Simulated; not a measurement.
Here is a calculation.

File input.yaml:

```yaml
crystal:
  lattice:
    - [3.3572416771, 0.0, 0.0]
    - [-1.6786208385, 2.907456579, 0.0]
    - [0.0, 0.0, 11.93195637]
  atoms:
    - { symbol: Nb, position: [0.321653, 0.666051, 0.09406] }
    - { symbol: Nb, position: [0.675976, 0.340633, 0.595197] }
    - { symbol: Nb, position: [0.659483, 0.315129, 0.906746] }
    - { symbol: Nb, position: [0.335105, 0.676681, 0.403481] }
    - { symbol: As, position: [0.348542, 0.677612, 0.748003] }
    - { symbol: As, position: [0.673905, 0.342472, 0.245541] }
    - { symbol: C, position: [0.009054, 0.002974, -0.00374] }
    - { symbol: C, position: [-0.000613, 0.011531, 0.499443] }
hamiltonian:
  xc: pbesol
  pseudopotentials: { kind: paw }
kpoints:
  mp_grid: { grid: [9, 9, 3] }
scf:
  occupations: { method: fermi_dirac, width: 0.05 }
output:
  forces: true
  stress: true
  eigenvalues: true
```

Potentials or basis: built-in PAW.

The run is started by

```console
$ dft run input.yaml --threads 4 --pin off --max-ram 11264MiB --backend cpu --events-out ev --progress --plain --runs-dir out
```

(1) Predict the pressure.

(2) Estimate the largest force.

## Answers

(1) -7.5 GPa.

(2) 0.879 eV/Å.

Caveat: the PAW data sets come from PBE, with cores solved anew for the run's functional, which leaves a small shift of forces and pressure.

Run time: the PBEsol single point behind this (8 atoms in its input) took 17 s of wall time on 4 threads of Arm Neoverse V2, with a peak memory of 0.8 GiB. The host was shared, so the time is rough. The program was a development build.
